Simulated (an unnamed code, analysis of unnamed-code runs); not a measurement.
# Zero-phonon line of the NV- centre in diamond (PBE)

How near does this set-up come to the measured zero-phonon line? Subject: NV- centre in diamond. Set-up: PBE, 216-site cell, PBE lattice, 420 eV, k: the zone centre alone. The model is a cell of 216 host atoms with 1 site emptied and N put on another atom's site. The excitation energy is a difference of total energies with one electron moved up within one spin channel. A larger cell tests how far the defect's images disturb the number.

**The experiment.** Zero-phonon line: 1.945 eV, by low-temperature optical absorption and emission (“NV- - N+ pair centre in 1b diamond”, 2018, arxiv:1807.08889).

Method: plane-wave PAW DFT, PBE; relaxation of all atoms of a defect supercell, in the unnamed code.

### Step 1. The starting structure

The cell holds 215 atoms: 214 C and 1 N. Its edges and angles: a = 10.715 Å, b = 10.715 Å, c = 10.715 Å, α = 90.0°, β = 90.0°, γ = 90.0°. It derives from C (space group Fd-3m). Nearest the centre at fractional (0.500, 0.500, 0.500): N108 at 1.55 Å, C109 at 1.55 Å, C110 at 1.55 Å, C111 at 1.55 Å, C105 at 2.53 Å, C113 at 2.53 Å, C114 at 2.53 Å, C128 at 2.53 Å. The cell carries charge −1.

The host's primitive cell comes from a first run (plane-wave PAW DFT, PBE; relaxation of the host's cell and atoms): vectors of 2.525, 2.525 and 2.525 Å. That is 5.69 Å³ an atom, 0.4 % over the diffraction cell's volume. The supercell is built on it.

### Step 2. Relaxation, charge −1

Every later number rests on the structure around the defect, so the atoms are relaxed at the host's lattice first.

Contents of relax/input.yaml:

```yaml
relax:
  f_tol: 0.02
  max_steps: 80
  random_displacement: { amplitude: 0.02, seed: 380 }
crystal:
  lattice:
    - [10.71474527, 0.0, 0.0]
    - [0.0, 10.71474527, 0.0]
    - [0.0, 0.0, 10.71474527]
  atoms:
    - { symbol: C, position: [0.0, 0.0, 0.166666667] }
    - { symbol: C, position: [0.0, 0.166666667, 0.0] }
    - { symbol: C, position: [0.166666667, 0.0, 0.0] }
    - { symbol: C, position: [0.166666667, 0.166666667, 0.166666667] }
    - { symbol: C, position: [0.083333333, 0.083333333, 0.25] }
    - { symbol: C, position: [0.083333333, 0.25, 0.083333333] }
    - { symbol: C, position: [0.25, 0.083333333, 0.083333333] }
    - { symbol: C, position: [0.25, 0.25, 0.25] }
    - { symbol: C, position: [0.0, 0.0, 0.5] }
    - { symbol: C, position: [0.0, 0.166666667, 0.333333333] }
    - { symbol: C, position: [0.166666667, 0.0, 0.333333333] }
    - { symbol: C, position: [0.166666667, 0.166666667, 0.5] }
    - { symbol: C, position: [0.083333333, 0.083333333, 0.583333333] }
    - { symbol: C, position: [0.083333333, 0.25, 0.416666667] }
    - { symbol: C, position: [0.25, 0.083333333, 0.416666667] }
    - { symbol: C, position: [0.25, 0.25, 0.583333333] }
    - { symbol: C, position: [0.0, 0.0, 0.833333333] }
    - { symbol: C, position: [0.0, 0.166666667, 0.666666667] }
    - { symbol: C, position: [0.166666667, 0.0, 0.666666667] }
    - { symbol: C, position: [0.166666667, 0.166666667, 0.833333333] }
    - { symbol: C, position: [0.083333333, 0.083333333, 0.916666667] }
    - { symbol: C, position: [0.083333333, 0.25, 0.75] }
    - { symbol: C, position: [0.25, 0.083333333, 0.75] }
    - { symbol: C, position: [0.25, 0.25, 0.916666667] }
    - { symbol: C, position: [0.0, 0.333333333, 0.166666667] }
    - { symbol: C, position: [0.0, 0.5, 0.0] }
    - { symbol: C, position: [0.166666667, 0.333333333, 0.0] }
    - { symbol: C, position: [0.166666667, 0.5, 0.166666667] }
    - { symbol: C, position: [0.083333333, 0.416666667, 0.25] }
    - { symbol: C, position: [0.083333333, 0.583333333, 0.083333333] }
[... 77 lines left out ...]
    - { symbol: "N", position: [0.416666667, 0.416666667, 0.583333333] }
[... 99 lines left out ...]
    - { symbol: C, position: [0.666666667, 0.666666667, 0.833333333] }
    - { symbol: C, position: [0.666666667, 0.833333333, 0.666666667] }
    - { symbol: C, position: [0.833333333, 0.666666667, 0.666666667] }
    - { symbol: C, position: [0.833333333, 0.833333333, 0.833333333] }
    - { symbol: C, position: [0.75, 0.75, 0.916666667] }
    - { symbol: C, position: [0.75, 0.916666667, 0.75] }
    - { symbol: C, position: [0.916666667, 0.75, 0.75] }
    - { symbol: C, position: [0.916666667, 0.916666667, 0.916666667] }
total_charge: -1
basis:
  ecutwfc: 420
  xc_grid: 2
hamiltonian:
  xc: pbe
kpoints:
  mp_grid: { grid: [1, 1, 1] }
magnetization:
  spin_polarized: true
  initial_magnetization: 2
  spin_locking: { lock_magnetization: hard }
scf:
  occupations: { method: fermi_dirac, width: 0.01 }
  max_iter: 120
output:
  forces: true
checkpoint:
  write: "../relax.run"
  compress: false
  write_wavefunctions: true
  write_every: 100000
```

Run with:

```console
$ dft run input.yaml --threads 4 --pin off --max-ram 7536MiB --backend cpu --events-out ev --progress --plain --runs-dir out
```

Numbers of over 12 decimals in the logs are rounded to 6 here.

Output:

```text
[... repeated set-up lines and file paths are left out, and long positions are rounded to six places ...]
Engine: dft, x86_64-unknown-linux-gnu
Pseudopotentials: kind: paw
Pseudopotential: C, paw, valence charge 4, recommended cutoff 420 eV (normal), C.paw
Pseudopotential: N, paw, valence charge 5, recommended cutoff 420 eV (normal), N.paw
Functional definition: PBE
  parameter kappa = 0.804
  parameter beta = 0.066725
  exchange = pbe_x(kappa = kappa, mu = beta*pi^2/3)
  correlation = pbe_c(beta = beta)
Crystal: 215 atoms, lattice volume = 1230.115 Å³
Basis set: ecut = 420 eV, 23871 PW (Γ), exchange–correlation on 144×144×144 points (8 copies of the dense FFT grid, shifted against one another)
Bands: 647, of which v1, the nominal top of the filled ones, is band 431 counted from 1 (430 counted from 0)
Symmetry: 1 space group operations
k-points: 1
Non-local potential: C, projectors of the file, l = 0: 2, l = 1: 2, l = 2: 1
Non-local potential: N, projectors of the file, l = 0: 2, l = 1: 2, l = 2: 1
PAW form: soft (Blöchl's): semilocal exchange-correlation on the pseudo side does not see the compensation charge
PAW one-centre angular grid: C, 110 points (default); XC on 64 Gauss nodes
PAW one-centre angular grid: N, 110 points (default); XC on 64 Gauss nodes
Initial density: superposition of atomic densities (chi_scale 0.1, normalization cell, long waves kept (reshape's long-wave potential 0.20 eV rms))
Starting moments: Σ|m| = 2 μB on 215 of 215 sites
Initial wavefunctions: pseudopotential atomic-orbital guess
Functional: x = pbe(κ = 0.804, μ = 0.219515), c = pbe(β = 0.066725)
SCF iter   1: F=—  HF=-54085.504092 eV  |F-HF|=—  |Δ(HF+E_count)|=         —  Δρ=7.02e-2 (↑7.02e-2 ↓6.99e-2)  dr2=1.71e2  dr2_m=6.67e-1  M=2.000 μB ∫|m|=2.007 μB  β_m=0.30  ethr=3.10e-3  ⟨swp⟩=5.0  Hψ=5242  notcnv=0  defer=197
preconditioner: auto → Resta (q_TF=auto, 2.571 Å⁻¹)  ε∞=4.3  [insulator: Δε(μ)=0.582 eV  Ē_g=17.023 eV  σ=0.010 eV  W_gap=1.00  n_scr=364 (ndim 8)  ℏωp=31.1 eV  f_vac=0.000  D(μ)=0.00/eV (n_scr^D=0)  ε∞_Penn≈4.3]
spin=Collinear: Resta preconditioning applied to the charge; magnetization (m = ρ↑ − ρ↓) channel mixes plain (no charge-response kernel on spin).
SCF iter   2: F=—  HF=-54060.353052 eV  |F-HF|=—  |Δ(HF+E_count)|=    2.52e1  Δρ=5.12e-2 (↑5.12e-2 ↓5.10e-2)  dr2=9.27e1  dr2_m=3.63e-1  M=2.000 μB ∫|m|=2.017 μB  β_m=0.65  ethr=3.10e-3  ⟨swp⟩=3.0  Hψ=2366  notcnv=0  defer=418
SCF iter   3: F=—  HF=-54031.117377 eV  |F-HF|=—  |Δ(HF+E_count)|=    2.92e1  Δρ=4.09e-3 (↑4.09e-3 ↓4.08e-3)  dr2=3.70e-1  dr2_m=1.09e-3  M=2.000 μB ∫|m|=2.238 μB  β_m=0.80  ethr=3.10e-3  ⟨swp⟩=3.0  Hψ=1766  notcnv=0  defer=418
SCF iter   4: F=—  HF=-54031.607701 eV  |F-HF|=—  |Δ(HF+E_count)|=   4.90e-1  Δρ=1.58e-3 (↑1.53e-3 ↓1.58e-3)  dr2=7.59e-2  dr2_m=2.44e-4  M=2.000 μB ∫|m|=2.186 μB  β_m=0.83  ethr=4.29e-5  ⟨swp⟩=2.5  Hψ=2367  notcnv=0  defer=418
SCF iter   5: F=—  HF=-54031.649827 eV  |F-HF|=—  |Δ(HF+E_count)|=   4.21e-2  Δρ=5.00e-4 (↑4.93e-4 ↓5.00e-4)  dr2=9.43e-3  dr2_m=2.41e-5  M=2.000 μB ∫|m|=2.192 μB  β_m=0.75  ethr=8.81e-6  ⟨swp⟩=3.0  Hψ=1796  notcnv=0  defer=418
SCF iter   6: F=—  HF=-54031.653440 eV  |F-HF|=—  |Δ(HF+E_count)|=   3.61e-3  Δρ=8.09e-5 (↑8.09e-5 ↓7.94e-5)  dr2=1.85e-4  dr2_m=3.04e-6  M=2.000 μB ∫|m|=2.195 μB  β_m=0.78  ethr=1.09e-6  ⟨swp⟩=3.0  Hψ=1785  notcnv=0  defer=418
SCF iter   7: F=—  HF=-54031.653730 eV  |F-HF|=—  |Δ(HF+E_count)|=   2.90e-4  Δρ=2.89e-5 (↑2.55e-5 ↓2.89e-5)  dr2=1.78e-5  dr2_m=5.34e-7  M=2.000 μB ∫|m|=2.196 μB  β_m=0.82  ethr=2.15e-8  ⟨swp⟩=3.0  Hψ=1741  notcnv=0  defer=418
SCF iter   8: F=-54031.653760 eV  HF=-54031.653760 eV  |F-HF|=3.37e-8  |Δ(HF+E_count)|=   2.97e-5  Δρ=4.98e-6 (↑4.98e-6 ↓4.85e-6)  dr2=8.19e-7  dr2_m=2.49e-8  M=2.000 μB ∫|m|=2.197 μB  ethr=1.16e-9  ⟨swp⟩=4.0  Hψ=3029  notcnv=0
SCF 1 converged in 8 iterations: F = -54031.653760 eV  dr2 = 8.19e-7
  greatest PAW one-centre occupation: 0.796 electrons in one spin orbital (limit 2), on the N atom at site 107 (counted from 0), in its partial waves of l = 0
relax step   1: F+E_penalty+E_count = -54031.65375998 eV  Δ(F+E_penalty+E_count) = +0.000e0 eV  max|allowed force component| = 2.248e0 eV/Å  Δτ_max = 0.0000 Å  (8 SCF iters, dr2 threshold 1.00e-5 eV, accepted)
[... the SCF cycles and remarks between the steps are left out from here to the last step ...]
relax step   2: F+E_penalty+E_count = -54033.77091669 eV  Δ(F+E_penalty+E_count) = -2.117e0 eV  max|allowed force component| = 1.158e0 eV/Å  Δτ_max = 0.1181 Å  (6 SCF iters, dr2 threshold 1.00e-4 eV, accepted)
relax step   3: F+E_penalty+E_count = -54034.24143446 eV  Δ(F+E_penalty+E_count) = -4.705e-1 eV  max|allowed force component| = 1.079e0 eV/Å  Δτ_max = 0.0629 Å  (5 SCF iters, dr2 threshold 8.39e-5 eV, accepted)
relax step   4: F+E_penalty+E_count = -54034.30118734 eV  Δ(F+E_penalty+E_count) = -5.975e-2 eV  max|allowed force component| = 8.358e-2 eV/Å  Δτ_max = 0.0335 Å  (4 SCF iters, dr2 threshold 1.00e-4 eV, accepted)
relax step   5: F+E_penalty+E_count = -54034.30315307 eV  Δ(F+E_penalty+E_count) = -1.966e-3 eV  max|allowed force component| = 2.138e-2 eV/Å  Δτ_max = 0.0032 Å  (5 SCF iters, dr2 threshold 4.37e-7 eV, accepted)
SCF iter   1: F=—  HF=-54034.301068 eV  |F-HF|=—  |Δ(HF+E_count)|=         —  Δρ=4.05e-5 (↑4.04e-5 ↓4.05e-5)  dr2=3.49e-5  dr2_m=1.65e-7  M=2.000 μB ∫|m|=2.245 μB  β_m=0.30  ethr=3.72e-8  ⟨swp⟩=5.5  Hψ=3285  notcnv=0  defer=387
SCF iter   2: F=—  HF=-54034.303204 eV  |F-HF|=—  |Δ(HF+E_count)|=   2.14e-3  Δρ=2.75e-5 (↑2.75e-5 ↓2.75e-5)  dr2=1.39e-5  dr2_m=8.97e-8  M=2.000 μB ∫|m|=2.245 μB  β_m=0.55  ethr=4.05e-9  ⟨swp⟩=2.0  Hψ=1592  notcnv=0  defer=386
SCF iter   3: F=—  HF=-54034.303202 eV  |F-HF|=—  |Δ(HF+E_count)|=   2.43e-6  Δρ=5.62e-6 (↑5.59e-6 ↓5.62e-6)  dr2=5.20e-7  dr2_m=5.86e-9  M=2.000 μB ∫|m|=2.245 μB  β_m=0.61  ethr=1.61e-9  ⟨swp⟩=2.5  Hψ=1741  notcnv=0  defer=386
SCF iter   4: F=-54034.303202 eV  HF=-54034.303202 eV  |F-HF|=5.82e-10  |Δ(HF+E_count)|=   3.49e-8  Δρ=8.92e-7 (↑8.64e-7 ↓8.92e-7)  dr2=2.14e-8  dr2_m=3.37e-10  M=2.000 μB ∫|m|=2.245 μB  ethr=1.16e-11  ⟨swp⟩=4.0  Hψ=3039  notcnv=0
SCF 6 converged in 4 iterations: F = -54034.303202 eV  dr2 = 2.14e-8
relax step   6: F+E_penalty+E_count = -54034.30320159 eV  Δ(F+E_penalty+E_count) = -4.852e-5 eV  max|allowed force component| = 7.950e-3 eV/Å  Δτ_max = 0.0014 Å  (4 SCF iters, accepted)
NSCF: frozen V_eff on 1 k-points
the band table was solved once a step of the walk had ended and its energy, with any forces and stress, was formed, with the checks that follow a solve (5238 applications of the Hamiltonian). They found nothing against the state; [...]
SCF converged after 4 iterations
Magnetization: 2.0000 μB (432.0000 up, 430.0000 down)
Absolute magnetization: 2.2454 μB (∫|ρ↑−ρ↓|, with the PAW one-centre terms)
Spin contamination: 0.0082 ħ² per cell (⟨S²⟩ above its minimum at these occupations)
Per-site moments (μB) at R_I (Å): [(-5.9487774880781856e-6, 0.637860), (2.879543696421796e-5, 0.637483), (2.880785969205414e-5, 0.637483), [... 212 left out ...]
Free energy (F): -54034.303202 eV
Harris-Foulkes:  -54034.303202 eV  (|F-HF|=5.82e-10)
Internal energy: -54034.303202 eV  (E = F + TS)
E sigma→0 (E₀):  -54034.303202 eV
Fermi energy:    15.599255 (↑ 16.131708, ↓ 15.274394) eV
--- Per-component energies (eV) ---
  E_band       = 3633.638215
  E_kinetic    = 19878.019234
  E_local      = -13537.256426  (includes V_loc(G=0)·N_el)
  E_nonlocal   = 5748.423794
  E_hartree    = 3004.601399
  E_xc         = -10486.580449
  E_vxc        = -13020.289375  (∫ρ·V_xc dr)
  E_paw        = -21360.343029  (= ΣΔE_a)
  E_vpaw       = -1444.464390  (= ΣTr[D̂ρ^β])
  E_aug_tail   = 0.002038  (compensation charges beyond the density's cutoff)
  E_ewald      = -37281.169762
  E_smearing   = -0.000000  (= −TS)
  E_closure    = -0.000000  (closes the sum)
  E_deformation_potential = -21.368416  (in the stress; not in F)
  Σ components = -54034.303202   (vs F -54034.303202, Δ=0.00e0)
--- Forces (eV/Å), atoms counted from 1 ---
  atom   1  C      0.00016220     0.00018151     0.00009269
  atom   2  C      0.00018518    -0.00007692    -0.00019981
  [... 36 atoms left out ...]
  atom  39  C      0.00009656    -0.00120464    -0.00205922
  [... 46 atoms left out ...]
  atom  86  C     -0.00127620     0.00142116    -0.00218840
  [... 18 atoms left out ...]
  atom 105  C      0.00125932    -0.00274047    -0.00184748
  [... 2 atoms left out ...]
  atom 108  N     -0.00795019    -0.00286045    -0.00335790
  atom 109  C      0.00162761    -0.00022922    -0.00007227
  atom 110  C     -0.00009518     0.00038937    -0.00128707
  atom 111  C     -0.00094158    -0.00030162    -0.00010129
  [... 1 atom left out ...]
  atom 113  C      0.00602105    -0.00110184     0.00379214
  atom 114  C     -0.00227016     0.00386136     0.00191318
  [... 3 atoms left out ...]
  atom 118  C      0.00506586    -0.00104529     0.00117143
  [... 97 atoms left out ...]
  max |Σ_I F_I| component: 1.29e-5 eV/Å
--- Band table (eV) ---
  k-point 0 ↑: bands = ["-8.3238", "-7.4997", "-7.3160", "-7.3160", [... 639 left out ...] "23.7740", "23.7828", "23.7829", "23.7998"]
  k-point 0 ↓: bands = ["-8.3187", "-7.4966", "-7.3134", "-7.3133", [... 639 left out ...] "23.7772", "23.7870", "23.7871", "23.8026"]
--- Relaxed structure (6 steps of the walk, 6 accepted, 0 SCFs on fresh bases) ---
  F+E_penalty+E_count = -54034.30320159 eV   max|allowed force component| = 7.950e-3 eV/Å
  atoms:
    - { symbol: C, position: [1.2344069600133993e-6, 0.000130, 0.166702] }
    - { symbol: C, position: [-0.000163, 0.166753, 9.281303129520743e-5] }
    [... 36 atoms left out ...]
    - { symbol: C, position: [0.251634, 0.417532, 0.418299] }
    [... 46 atoms left out ...]
    - { symbol: C, position: [0.417400, 0.251761, 0.418299] }
    [... 18 atoms left out ...]
    - { symbol: C, position: [0.333395, 0.333529, 0.504126] }
    [... 2 atoms left out ...]
    - { symbol: N, position: [0.408710, 0.408827, 0.591251] }
    - { symbol: C, position: [0.412955, 0.589528, 0.410532] }
    - { symbol: C, position: [0.589395, 0.413089, 0.410537] }
    - { symbol: C, position: [0.589397, 0.589526, 0.586971] }
    [... 1 atom left out ...]
    - { symbol: C, position: [0.333379, 0.495945, 0.666536] }
    - { symbol: C, position: [0.495820, 0.333508, 0.666542] }
    [... 3 atoms left out ...]
    - { symbol: C, position: [0.581628, 0.417526, 0.748296] }
    [... 97 atoms left out ...]
```

It took 3.1 min on 4 threads of AMD EPYC 7R13 (Zen 3), shared host; peak memory 4.6 GiB; 12 min of CPU time.

Step by step:

```
step  energy less that of the first step (eV)  largest force component (eV/Å)
   1                                   0.0000                          2.2476
   2                                  -2.1172                          1.1584
   3                                  -2.5877                          1.0792
   4                                  -2.6474                          0.0836
   5                                  -2.6494                          0.0214
   6                                  -2.6494                          0.0080
```

The atoms that moved most (Å, from the sites as typed, ahead of the random displacement):

```
atom      dx      dy      dz  length
N108  -0.085  -0.085   0.085   0.147
C109  -0.039   0.066  -0.066   0.101
C111   0.066   0.066   0.039   0.101
C110   0.066  -0.039  -0.066   0.101
C105   0.001   0.001   0.044   0.044
C113   0.001  -0.044  -0.001   0.044
C114  -0.044   0.001  -0.001   0.044
C185  -0.014   0.011  -0.020   0.027
```

The atoms nearest to the centre after the run:

```
atom  distance (Å)
C110         1.644
C111         1.645
C109         1.646
N108         1.693
C176         2.500
C185         2.500
C107         2.501
C138         2.501
C106         2.502
C128         2.502
C177         2.523
C200         2.523
C114         2.524
C105         2.524
C130         2.524
C113         2.525
```

Numbers from this step:

| Quantity | Value |
| --- | --- |
| free energy | -54034.3032 eV |
| total moment | 2 μB |
| integral of the absolute spin density | 2.245 μB |
| spin contamination | 0.008200 |

The relaxation ends 12 meV an atom lower than the displaced start, with a largest force component of 0.0080 eV/Å.

(Part 1 of 3 ends here.)

[Logs are printed without paths, hosts, clocks, repeated set-up lines and the standing remarks that a program may print on its own settings, such as how far it seeks lower states.]

[Hosts, paths, dates, database ids (printed as entryN), source tags and the programs' standing remarks are cut or masked in the printed files.]

[For some hosts the program warned that the k-mesh of the response run may be too coarse for force constants and the static dielectric constant; such warnings are not shown here.]
